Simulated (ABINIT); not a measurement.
**ZrB in ABINIT: the effect of target pressure**

ZrB:

```
CELL_PARAMETERS angstrom
0.00000 2.32500 2.32500
2.32500 0.00000 2.32500
2.32500 2.32500 0.00000
ATOMIC_POSITIONS crystal
Zr 0.00000 0.00000 0.00000
B 0.50000 0.50000 0.50000
```

Alike in all runs:

| Property | Result |
| --- | --- |
| Program | ABINIT 10.8.3 (patched build) |
| Task | relaxation of cell and atoms |
| Functional | PBE |
| Potentials or basis | JTH PAW PBE v2.0 |
| Cutoff | 463 eV |
| k mesh | 10 × 10 × 10 |
| Occupations | fermi-dirac, width 0.05 eV |
| Spin | no spin polarisation |

Each run relaxes the cell or the atoms first.

```csv
target pressure,relaxed volume (Å³/atom)
0 GPa,14.74
5 GPa,14.31
10 GPa,13.94
20 GPa,?
30 GPa,12.78
```

Task: What does the run with target pressure 20 GPa give?

Result: Relaxed volume 13.30 Å³/atom.

Worked out: In Murnaghan's law V^(-B') rises as a straight line in P. The other rows fit best with B' = 3.5, V0 = 14.74 Å³/atom and B0 = 162 GPa, which gives 13.30 Å³/atom at 20 GPa, against the run's 13.30.

Caveats: the volume moved by over 15 % (some runs).

Run times: 5 timed runs behind this (PBE cell relaxation; inputs of 2 atoms) took 21 to 35 s of wall time each (median 28 s), on one thread of Intel Xeon 6975P-C (Granite Rapids). Launch command: `abinit run.abi > log 2>&1`. The hosts were shared, so the times are rough.
